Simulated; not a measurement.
**What a change of settings does to a run on Th**

The cell comes from COD entry 9008553, which wasn't checked; take it as a given geometry. The listed cell was then made from it by scaling, straining or moving an atom.

First run: DFT, PBE, all-electron LAPW, scalar-relativistic.

```yaml
crystal:
  lattice:
    - [-2.0961, 2.055, 2.055]
    - [2.055, -2.0961, 2.055]
    - [2.055, 2.055, -2.0961]
  atoms:
    - { symbol: Th, position: [0.0, 0.0, 0.0] }
kpoints:
  mp_grid: { grid: [14, 14, 14] }
scf:
  occupations: { method: fermi_dirac, width: 0.03 }
hamiltonian:
  xc: pbe
  pseudopotentials: { kind: all_electron, lapw: { basis_error: 0.001 } }
output:
  forces: true
  stress: true
  eigenvalues: true
```

Result: converged; pressure -3.25 GPa; no gap on the k mesh; 7 SCF iterations.

No spin–orbit coupling, which matters for the heavy atoms here.

The input is then changed:

```diff
@@ -11,5 +11,5 @@
   occupations: { method: fermi_dirac, width: 0.03 }
 hamiltonian:
-  xc: pbe
+  xc: rpbe
   pseudopotentials: { kind: all_electron, lapw: { basis_error: 0.001 } }
 output:
```

Problem. Predict the outcome of the changed run.

Solution. It converged; pressure -1.93 GPa; no gap on the k mesh; 7 SCF iterations.

Cost: two timed runs behind this needed 22 s of wall time each, on one thread of Intel Xeon Platinum 8259CL (Skylake/Cascade Lake). Launch command: `dft run input.yaml --threads 1 --pin off --max-ram 2048MiB --backend cpu --events-out ev --progress --plain --runs-dir out`. The hosts were shared, and the program was a development build.
